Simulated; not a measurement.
# TaSe2 (R3m): equation of state

How stiff is TaSe2 in PBE, and what volume does it want? The cell is scaled to several volumes.

All numbers are computed with an electronic-structure code; they aren't measurements. Logs are shortened: lines on timing, memory, paths and dates and some standing lists are left out, and cuts for length are marked.

## Step 1: The structure

Symmetry: R3m, No. 160, trigonal system. Conventional cell: a = 3.472 Å, b = 3.472 Å, c = 20.218 Å, α = 90.00°, β = 90.00°, γ = 120.00°. Ta (site symmetry 3m) has 6 Se at 2.60 to 2.61 Å as nearest neighbours. Around Se (site symmetry 3m) lie 3 Ta at 2.61 Å. Se (site symmetry 3m) has 3 Ta at 2.60 Å as nearest neighbours.

Measurements of this composition are mostly on another form, of space group No. 194.

## Step 2: Equation of state, PBE

Potentials or basis: all-electron LAPW, scalar-relativistic.

This step only gathers the single runs of the series.

What came out:

```
Equilibrium volume                        : 23.64 Å³/atom
Bulk modulus at fixed shape and positions : 101 GPa
Pressure derivative of the bulk modulus   : 4.2
```

Energy against volume, from the lowest point:
| volume (Å³/atom) | energy (meV/atom) |
| --- | --- |
| 22.043 | 38.04 |
| 22.512 | 18.07 |
| 22.981 | 5.64 |
| 23.449 | 0.00 |
| 23.918 | 0.49 |
| 24.387 | 6.49 |
| 24.856 | 17.46 |

Caveat: the cell was scaled at fixed shape and fractional positions, which overstates the stiffness of a crystal with free parameters, most of all of layers and chains. Spin-orbit coupling is left out, which matters for the levels of Ta.

The PBE equation of state behind this (3 atoms in its input) took 4.7 min of wall time on 2 threads of Intel Xeon 6975P-C (Granite Rapids). The host was shared, and the program was a development build.
